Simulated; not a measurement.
Moment against volume in MnPd (P4/mmm)

The reference geometry is a structure as deposited in COD; nothing is relaxed.

The runs share PBEsol, 10×10×8 k mesh, Fermi–Dirac smearing of 0.1 eV. PAW means the program on its default frozen-core files; LAPW is all-electron LAPW. Site moments are integrated in spheres about the atoms, whose radii differ between the methods.

The reference run was typed so:

```yaml
crystal:
  lattice:
    - [2.877, 0.0, 0.0]
    - [0.0, 2.877, 0.0]
    - [0.0, 0.0, 3.585]
  atoms:
    - { symbol: Mn, position: [0.0, 0.0, 0.0], spin: 4.0 }
    - { symbol: Pd, position: [0.5, 0.5, 0.5] }
magnetization:
  spin_polarized: true
kpoints:
  mp_grid: { grid: [10, 10, 8] }
scf:
  occupations: { method: fermi_dirac, width: 0.1 }
  lower_state_search: "off"
hamiltonian:
  xc: pbesol
  pseudopotentials: { kind: paw }
output:
  forces: true
  stress: true
  eigenvalues: true
  populations: true
```

Command: `dft run input.yaml --threads 1 --pin off --max-ram 3072MiB --backend cpu --events-out ev --progress --plain --runs-dir out`

The input for «volume scaled by 0.74» by LAPW differs from it in these lines, output keys apart:

```diff
-    - [2.877, 0.0, 0.0]
-    - [0.0, 2.877, 0.0]
-    - [0.0, 0.0, 3.585]
+    - [2.6022584961, 0.0, 0.0]
+    - [0.0, 2.6022584961, 0.0]
+    - [0.0, 0.0, 3.2426474482]
-  pseudopotentials: { kind: paw }
+  pseudopotentials: { kind: all_electron, lapw: { basis_error: 0.001 } }
```

The cell shown is scaled evenly to other volumes, and every spin-polarised run starts from the same moments.

| V/V₀ | Å³/atom | M PAW (μB/cell) | M LAPW (μB/cell) | largest site moment, PAW (μB) | P PAW (GPa) | P LAPW (GPa) | F − F(unpolarised), PAW (meV/atom) |
| --- | --- | --- | --- | --- | --- | --- | --- |
| 0.66 | 9.79 | 1.33 | 1.34 | 1.14 | 117.6 | 117.8 | -17 |
| 0.74 | 10.98 | 2.06 | 2.06 | 1.79 | 55.9 | 56.0 | -66 |
| 0.8 | 11.87 | 3.61 | 3.61 | 3.11 | 41.2 | 41.3 | ? |
| 0.86 | 12.76 | 4.06 | – | 3.52 | 23.4 | – | -288 |
| 0.92 | 13.65 | 4.22 | 4.22 | 3.69 | 8.5 | 8.5 | -427 |
| 0.96 | 14.24 | 4.28 | – | 3.78 | 1.0 | – | ? |
| 1 | 14.84 | 4.34 | 4.34 | 3.86 | -4.9 | -4.9 | -595 |
| 1.04 | 15.43 | 4.39 | 4.39 | 3.93 | -9.4 | -9.4 | -671 |
| 1.1 | 16.32 | 4.47 | – | 4.03 | -14.3 | – | ? |
| 1.25 | 18.55 | 4.59 | – | 4.22 | -20.8 | – | -1005 |

**Question.** Give the missing entry: row "0.96", column "F − F(unpolarised), PAW (meV/atom)".

**Answer.** -514.

**Question.** Fill in "F − F(unpolarised), PAW (meV/atom)" for the row "1.1".

**Answer.** -778.

**Question.** What belongs in the row "0.8", column "F − F(unpolarised), PAW (meV/atom)"?

**Answer.** -145.

The moments survive down to the smallest volume, V/V₀ = 0.66 at 118 GPa, where the largest is 1.14 μB. Between V/V₀ = 0.8 and 0.74 the largest moment drops from 3.11 to 1.79 μB.

**Question.** Fit a third-order Birch–Murnaghan equation to the PAW pressures of the magnetic runs between 0.85 and 1.11 V₀. What are the zero-pressure volume and bulk modulus?

**Answer.** V = 14.34 Å³/atom (0.966 V₀), B = 152 GPa, B′ = 4.8, with a worst miss of 0.15 GPa. Cell shape and inner coordinates are held, so these aren't the relaxed crystal's values unless symmetry fixes them.

The PAW files were made with PBE; the program remakes their cores once for the run's functional and then keeps them frozen.  The runs typed with the search for lower states off end where their start leads. The magnetic state is the one that this cell and start allow. It needn't be the compound's measured order, which may need a larger cell or be absent.

Run times: 26 timed runs behind this (inputs of 2 atoms) took 2.8 s to 1.7 min of wall time each (median 12 s), on one thread of Arm Neoverse V1. The hosts were shared with other jobs. The program was a development build.
